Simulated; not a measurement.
Theory: DFT PBE, scalar-relativistic, plane waves, PAW. Settings: cutoff 420 eV, Γ-centred meshes no coarser than 0.19 Å⁻¹ for metals and 0.3 Å⁻¹ for insulators (2π included), Gaussian smearing.

These are static lattice energies at zero pressure. Only the structures computed here compete, so a lower one can exist. The k mesh leaves about 4 meV/atom of noise in metals. No run is spin-polarised.

(1) Order these relaxed structures of CaP2Pd2 by energy, lowest first, with the energy over the lowest of them.
A. Space group I4/mmm (No. 139), tetragonal, a = 4.184 Å, c = 9.703 Å. Ca has 8 P at 3.15 Å and 8 Pd at 3.20 Å (next P at 3.76 Å); P is coordinated by 1 P at 2.19 Å and 4 Pd at 2.48 Å; around Pd lie 4 P at 2.48 Å, 4 Pd at 2.96 Å and 4 Ca at 3.20 Å.
B. Space group P-3m1 (No. 164), trigonal, a = 4.046 Å, c = 6.616 Å. Ca is coordinated by 6 P at 2.96 Å and 6 Pd at 3.36 Å; P has 4 Pd at 2.39–2.41 Å and 3 Ca at 2.96 Å; around Pd lie 4 P at 2.39–2.41 Å.

Answers

(1) A (0 meV/atom), B (99 meV/atom).

Cost: 7 of the runs behind this (PBE cell relaxation) took 4.3 s to 2.5 min of wall time each (median 1.7 min), on 1 to 2 threads of Arm Neoverse V1 or Intel Xeon Platinum 8488C (Sapphire Rapids), where recorded. Some hosts were shared with other jobs. The program was a development build.
